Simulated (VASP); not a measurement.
The system is NbTe.

```
Te Nb
1.0
     3.70297    0.00000    0.00000
    -1.85149    3.20687    0.00000
     0.00000    0.00000    3.69421
Te Nb
1 1
Direct
  0.68300 0.33997 0.02073
  0.99179 0.98352 0.51116
```

The cell comes from a database or a generator and needn't be the stable form of this composition.

The cell isn't the ideal one: atoms moved at random, drawn with an rms of 0.1 Å.

```yaml
Program: VASP 6.6.1
Task: relaxation of the atoms
Functional: r2SCAN
Potentials_or_basis: VASP PAW PBE potentials, release 64 (Te, Nb_sv)
Cutoff: 520 eV
k_mesh: 8 × 8 × 7
Occupations: gaussian, width 0.05 eV
Spin: no spin polarisation
```

At the start: pressure -1.2 GPa; volume 21.93 Å³/atom.

Problem. Where does the relaxation end?

Solution. Over 7 steps the energy falls by 21.5 meV/atom; space group P-6m2 (No. 187, to 0.05 Å).

Step by step:
```tsv
step	energy change (eV)	largest force (eV/Å)	pressure (GPa)
1	0.0000	0.9151	-1.24
2	-0.0425	0.0821	-1.66
3	-0.0427	0.0568	-1.66
4	-0.0427	0.0588	-1.66
5	-0.0429	0.0199	-1.66
6	-0.0429	0.0193	-1.66
7	-0.0429	0.0018	-1.66
```

Final structure:
```
Te Nb
1.0
     3.70297    0.00000    0.00000
    -1.85149    3.20687    0.00000
     0.00000    0.00000    3.69421
Te Nb
1 1
Direct
  0.67070 0.32839 0.01594
  0.00408 0.99509 0.51595
```

Caveat: the PAW data sets were made with another functional, which shifts forces and pressure a little.

The r2SCAN relaxation behind this (2 atoms in its input) took 12 min of wall time on one MPI rank of Intel Xeon 6975P-C (Granite Rapids). Launch command: `mpirun -np 1 vasp_std > vasp.out`. The host was shared, so the time is rough.
